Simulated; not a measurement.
Before relaxation, film shifted by (0, 0) in the plane:

```yaml
crystal:
  lattice:
    - [3.83359, 0.00000, 0.00000]
    - [-1.91680, 3.31999, 0.00000]
    - [0.00000, 0.00000, 32.33504]
  atoms:
    - { symbol: Si, position: [0.33333, 0.66667, 0.23195] }
    - { symbol: Si, position: [0.00000, 0.00000, 0.25615] }
    - { symbol: Si, position: [0.00000, 0.00000, 0.32875] }
    - { symbol: Si, position: [0.66667, 0.33333, 0.35295] }
    - { symbol: Si, position: [0.66667, 0.33333, 0.42555] }
    - { symbol: Si, position: [0.33333, 0.66667, 0.44975] }
    - { symbol: As, position: [0.33333, 0.66667, 0.52305] }
    - { symbol: As, position: [0.66668, 0.33332, 0.56224] }
    - { symbol: As, position: [0.00038, 0.99962, 0.62595] }
    - { symbol: As, position: [0.33372, 0.66628, 0.66515] }
    - { symbol: As, position: [0.66742, 0.33258, 0.72886] }
    - { symbol: As, position: [0.00077, 0.99923, 0.76805] }
```

Level of theory: DFT PBE+D3(BJ), scalar-relativistic, plane waves, PAW. Settings: cutoff 420 eV, Γ-centred mesh 9×9×1 on the computed 12-atom cell, Gaussian smearing of 0.10 eV; no spin polarisation. The cell repeats along c with a dipole correction in the vacuum.

All atoms are free. The cell is fixed. Force threshold 0.03 eV/Å.

```json
{"step": "1", "E − E_final (eV)": "0.070", "largest force (eV/Å)": "0.785"}
{"step": "2", "E − E_final (eV)": "0.014", "largest force (eV/Å)": "0.218"}
{"step": "3", "E − E_final (eV)": "0.001", "largest force (eV/Å)": "0.056"}
{"step": "4", "E − E_final (eV)": "0.000", "largest force (eV/Å)": "0.014"}
```

(1) What is the final structure?

Answers

(1)
```xyz
12
Lattice="3.8336 0.0000 0.0000 -1.9168 3.3200 0.0000 0.0000 0.0000 32.3350" Properties=species:S:1:pos:R:3 pbc="T T T"
Si    0.0010    2.2127    7.6646
Si    0.0010   -0.0006    8.3154
Si    0.0011   -0.0006   10.6744
Si    1.9179    1.1060   11.4370
Si    1.9179    1.1060   13.7896
Si    0.0011    2.2127   14.5311
As    0.0012    2.2126   16.9605
As    1.9180    1.1060   18.1687
As   -1.9157    3.3193   20.1600
As    0.0011    2.2127   21.4296
As    1.9179    1.1060   23.4808
As   -1.9157    3.3193   24.7599
```

Cost: 1 run of about 6.6 core-minutes, on Intel Xeon Platinum 8259CL (Skylake/Cascade Lake) (shared hosts).